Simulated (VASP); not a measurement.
## Cu3N (strained measured structure): one PBE single-point calculation in two programs

```
CELL_PARAMETERS angstrom
3.98225 0.00000 0.00000
0.00000 3.78937 0.00000
0.00000 0.00000 3.78937
ATOMIC_POSITIONS crystal
Cu 0.50000 0.00000 0.00000
Cu 0.00000 0.50000 0.00000
Cu 0.00000 0.00000 0.50000
N 0.00000 0.00000 0.00000
```

Each program uses its own PAW datasets. VASP's cell holds 38 valence electrons and the unnamed code's 62. The unnamed code's stress includes a Pulay correction; VASP's doesn't.

Cutoffs: 520 eV in VASP, 420 eV in the unnamed code. k meshes: 6×6×6 and 6×6×6.

|  | VASP | unnamed code |
| --- | --- | --- |
| gap between bands v and c | 0.28 eV | 0.26 eV |
| least direct gap | 0.72 eV | 0.69 eV |
| pressure | -1.1 GPa | -1.6 GPa |

Band v is the last that the valence electrons fill when counted band by band, and c is the next. Levels in eV from the top of v, the unnamed code:

```csv
point,v−1,v,c,c+1
Γ,-1.74,-1.70,0.90,4.75
X,-1.29,-1.28,1.36,3.38
M,-1.04,-0.72,0.26,3.55
R,-0.01,0.00,0.72,0.95
```

VASP:

```csv
point,v−1,v,c,c+1
Γ,-1.75,-1.73,0.90,4.78
X,-1.28,-1.28,1.38,3.39
M,-1.05,-0.72,0.28,3.60
R,-0.01,0.00,0.77,0.99
```

The PBE single point behind this (4 atoms in its input) took 57 s of wall time on one MPI rank of Intel Xeon Platinum 8488C. Launch command: `mpirun -np 1 vasp_std`. The host was shared with other jobs.
